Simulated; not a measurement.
# A point defect in AlAs

All numbers below come from DFT PBE, scalar-relativistic, plane waves, PAW. Run with 420 eV cutoff, 2×3×3 k-mesh, shifted by half a step, Gaussian smearing of 0.01 eV, collinear spin in charge 0 alone.

Host crystal, relaxed:

```
Al As
1.0
     4.04165    0.00000    0.00000
    -2.02083    3.50017    0.00000
     0.00000    0.00000    6.64117
Al As
2 2
Direct
  0.33333 0.66667 0.00070
  0.66667 0.33333 0.50070
  0.33333 0.66667 0.37530
  0.66667 0.33333 0.87530
```

Supercell of 12 atoms, rows in host cell vectors: 0 0 -1; -1 -2 0; -1 1 0. Atoms relax at the host's cell, keeping the symmetry that the supercell leaves at the site. The cell is small, so energies carry finite-size errors of tenths of an eV. The host's Kohn–Sham gap is 1.70 eV. Atoms are taken from and returned to the elements' standard states. Charged cells are corrected for image charges with the computed static dielectric tensor (mean 11.5) and aligned with the host's potential at far atoms (alignment terms reach 0.11 eV; the program doubts the alignment in some charges, where it is up to 0.11 eV). No band-filling term is added, and the Fermi level counts from the host's valence band top.

The defect is a foreign atom on an As site at (0.333, 0.667, 0.375) of the host cell.

| charge | E_f at the valence band top (eV) | over the neutral state (eV) | moment (μB) | largest move (Å) | atoms near the site |
| --- | --- | --- | --- | --- | --- |
| +1 | -0.88 | -1.47 | 0.00 | 0.08 | 4 Al at 2.56 Å |
| 0 | 0.60 | 0.00 | 0.11 | 0.07 | 3 Al at 2.55 Å, 1 Al at 2.56 Å |
| -1 | 2.73 | 2.14 | 0.00 | 0.08 | 4 Al at 2.55 Å |

Among the charges computed the stable one is +1 at the valence band top, changing to 0 at 1.47 eV. In charge -1 the extra carrier would gain by moving to a band edge of the host, so it isn't bound in the gap. In charge 0, -1 the cell has partly filled bands: a level of the defect may be part filled, the carrier may sit in the host's bands, or levels may cross between the k points, so transitions that involve it are doubtful. Fractional moments come from partly filled bands of the small cell.

Task: Which element is it? Judge by the nearest distance in charge 0 and covalent radii.
A. Ba
B. Be
C. Se
D. W
E. Na

Result: C. The nearest neighbour is Al at 2.55 Å, and the summed covalent radii with Al are 3.36 Å for Ba, 2.17 Å for Be, 2.87 Å for Na, 2.41 Å for Se, 2.83 Å for W, so Se fits best. Bonds can miss such sums by a tenth of an ångström or more.

This wurtzite form isn't the usual stable structure of the compound.

Run times: 7 of the runs behind this took 1.9 to 33 s of wall time each (median 13 s), on 1 to 4 threads of Arm Neoverse N1 (where recorded). For example: PBE single point, 2.7 s on 4 threads; PBE relaxation (3 runs), 13 to 33 s each on 4 threads. Launch command of the longest: `dft run input.yaml --threads 4 --pin off --max-ram 8192MiB --backend cpu --events-out ev --progress --plain --runs-dir out`. The times give a sense of scale, and aren't a controlled comparison. Some machines were shared with other jobs. The program was a development build.
